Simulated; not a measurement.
SnAu (Yuanjiangite):

```
CELL_PARAMETERS angstrom
4.31400 0.00000 0.00000
-2.15700 3.73603 0.00000
0.00000 0.00000 5.51200
ATOMIC_POSITIONS crystal
Au 0.00000 0.00000 0.50000
Au 0.00000 0.00000 0.00000
Sn 0.66667 0.33333 0.75000
Sn 0.33333 0.66667 0.25000
```

Base run:

- Program: an electronic-structure code
- Functional: LDA
- Potentials or basis: built-in PAW
- Cutoff: 420 eV (not typed: the program's choice for these potentials)
- k mesh: 7 × 7 × 5
- Occupations: fermi-dirac, width 0.05 eV
- Spin: no spin polarisation

Its results: band gap on the k mesh none (metal or under the smearing width); pressure -0.9 GPa.

Question: After a change of settings the same cell gave: band gap on the k mesh none (metal or under the smearing width); pressure 9.0 GPa. Which change was it?
A. k mesh from 7 × 7 × 5 to 5 × 5 × 4; spin from no spin polarisation to spin-orbit coupling, no magnetisation; potential files from those of the base run to others of the same set
B. functional from LDA to BLYP
C. functional from LDA to HSEsol; k mesh from 7 × 7 × 5 to 4 × 4 × 3
D. functional from LDA to RPBE

Answer: D.

RPBE binds less tightly than LDA, so the same cell stands under more pressure.

Caveats: spin-orbit coupling is left out, which moves the levels of the heavy elements; the PAW data sets come from PBE, with cores solved anew for the run's functional, which leaves a small shift of forces and pressure.

Timing: 11 timed runs behind this (inputs of 4 atoms) took 1.1 s to 4 min of wall time each (median 5.5 s), on 2 threads of AMD EPYC 9R45 (Zen 5) or Intel Xeon Platinum 8488C (Sapphire Rapids). Among them: PBE single point (2 runs), 1.1 to 1.7 s each; BLYP band structure, 3 s; LDA band structure, 5.6 s; HSEsol band structure, 4 min. The times give a sense of scale, and aren't a controlled comparison. The hosts were shared, and the program was a development build.
